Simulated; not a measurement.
# EuMn₂As₂

The computed numbers are results of PBE+U (U_eff = 6 eV on Eu 4f), scalar-relativistic (collinear spin) in a plane-wave PAW code at 420 eV, 8×8×4 k-mesh, Gaussian smearing of 0.05 eV. The datasets are the program's generated set soft_2.

```
Eu Mn As
1.0
     4.20320    0.00000    0.00000
    -2.10160    3.64008    0.00000
     0.00000    0.00000    7.16470
Eu Mn As
1 2 2
Direct
  0.00000 0.00000 0.99925
  0.33333 0.66667 0.61296
  0.66667 0.33333 0.38787
  0.33333 0.66667 0.27239
  0.66667 0.33333 0.72753
```

The chain of runs began from a cell as deposited in COD, expanded in volume.

Magnetic state: ferrimagnetic, site spin moments Eu 6.89; Mn -3.53, 3.50 μB.

Question: Which orbitals carry the states at the Fermi level, and how many states are there?

Answer: Within 0.1 eV of it: Mn 3d 63 %, Eu 5d 22 %, As 4p 13 % (shares among the projected shells). The Fermi level sits on a steep edge: the density of states is 0.8, 1.0 and 1.7 states/eV per cell at −0.1, 0 and +0.1 eV.

Density of states (tetrahedra, averaged over 0.3 eV; states/eV per cell of 5 atoms; energy in eV from the Fermi level; projections on Löwdin-orthogonalised atomic orbitals, summed over sites):

```csv
E,total,As 4p,Mn 3d down,Mn 3d up,Eu 4f up,Eu 5d up
-5.20,0.0,0.0,0.0,0.0,0.0,0.0
-4.90,1.7,0.9,0.1,0.1,0.0,0.1
-4.60,6.1,3.2,0.5,0.7,0.0,0.2
-4.30,4.4,2.2,0.7,0.5,0.0,0.1
-4.00,1.4,0.6,0.4,0.3,0.0,0.0
-3.70,6.1,2.3,1.3,1.8,0.1,0.1
-3.40,8.0,2.9,2.4,2.1,0.1,0.1
-3.10,9.0,3.1,2.6,2.4,0.2,0.2
-2.80,4.3,1.4,1.6,1.0,0.1,0.1
-2.50,5.0,1.0,0.9,1.7,0.9,0.2
-2.20,19.3,1.6,2.1,2.2,12.7,0.2
-1.90,13.7,2.1,1.8,1.4,7.7,0.2
-1.60,4.6,1.3,0.8,1.1,0.8,0.2
-1.30,5.7,1.7,1.6,1.3,0.3,0.3
-1.00,3.8,1.2,1.0,1.0,0.1,0.1
-0.70,1.9,0.6,0.5,0.5,0.0,0.1
-0.40,1.1,0.4,0.3,0.3,0.0,0.1
-0.10,0.9,0.2,0.2,0.3,0.0,0.1
0.20,2.6,0.1,0.8,0.9,0.0,0.3
0.50,3.7,0.1,1.5,1.3,0.0,0.3
0.80,5.4,0.3,1.9,2.2,0.0,0.4
1.10,9.0,0.7,3.7,3.3,0.0,0.4
1.40,3.9,0.4,1.4,1.4,0.0,0.2
1.70,4.1,0.6,1.3,1.5,0.0,0.3
2.00,3.9,0.7,1.3,1.0,0.0,0.3
2.30,1.2,0.2,0.2,0.3,0.0,0.2
2.60,2.4,0.3,0.2,0.5,0.0,0.7
2.90,2.9,0.3,0.3,0.3,0.0,0.6
3.20,3.3,0.4,0.2,0.3,0.0,0.8
3.50,3.6,0.4,0.2,0.2,0.0,0.9
3.80,3.6,0.4,0.2,0.2,0.0,0.8
4.10,4.2,0.4,0.1,0.2,0.0,1.1
4.40,4.3,0.4,0.1,0.2,0.0,1.1
4.70,4.9,0.5,0.1,0.1,0.0,1.2
5.00,5.1,0.5,0.1,0.1,0.0,1.2
5.30,3.7,0.4,0.1,0.1,0.0,0.5
5.60,3.0,0.4,0.1,0.0,0.0,0.2
5.90,3.3,0.4,0.1,0.0,0.0,0.2
```

With a Hubbard U or exact exchange the result depends on the state in which the open shell ends, and a lower one can't be excluded. For elements this heavy, spin–orbit coupling would shift levels and gaps; it isn't included here. Site moments are of spin, integrated over atomic spheres.

Run time: the run behind this (5 atoms in its input, 2 SCF iterations) took 1.7 min on 4 threads of Arm Neoverse V2, with a peak memory of 1.6 GiB. The command was `dft run input.yaml --threads 4 --pin off --max-ram 7168MiB --backend cpu --events-out ev --progress --plain --runs-dir out`. The host was shared, and the program was a development build.
